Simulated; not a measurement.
**Cu: the effect of target pressure**

Crystal: Cu.

```
Cu
1.0
     0.00000    1.80750    1.80750
     1.80750    0.00000    1.80750
     1.80750    1.80750    0.00000
Cu
1
Direct
  0.00000 0.00000 0.00000
```

Alike in all runs:

* Program: an electronic-structure code
* Task: relaxation of cell and atoms
* Functional: r2SCAN
* Potentials or basis: built-in PAW
* Cutoff: 500 eV (not typed: the program's choice for these potentials)
* k mesh: 13 × 13 × 13
* Occupations: fermi-dirac, width 0.05 eV
* Spin: no spin polarisation

Each run relaxes the cell or the atoms first.

| target pressure | relaxed volume (Å³/atom) |
| --- | --- |
| 0 GPa | 11.43 |
| 2 GPa | ? |
| 5 GPa | 11.11 |
| 10 GPa | 10.84 |
| 20 GPa | 10.39 |
| 30 GPa | 10.02 |

Problem. What does the run with target pressure 2 GPa give?

Solution. Relaxed volume 11.30 Å³/atom.

Worked out: In Murnaghan's law V^(-B') rises as a straight line in P. The other rows fit best with B' = 4.5, V0 = 11.43 Å³/atom and B0 = 167 GPa, which gives 11.30 Å³/atom at 2 GPa, against the run's 11.30.

Caveats: the plane-wave basis is chosen anew once the cell has moved, so the energies of steps on either side of that aren't comparable; the PAW data sets come from PBE, with cores solved anew for the run's functional, which leaves a small shift of forces and pressure; the volume moved by over 15 % (some runs).

Runs at the PBE level aren't shown here.

Time and hardware: 6 timed runs behind this (r2SCAN cell relaxation) needed 5.1 to 8.5 s of wall time each (median 7.6 s), on 2 threads of Arm Neoverse V2. Launch command: `dft run input.yaml --threads 2 --pin off --max-ram 5632MiB --backend cpu --events-out ev --progress --plain --runs-dir out`. The hosts were shared, and the program was a development build.
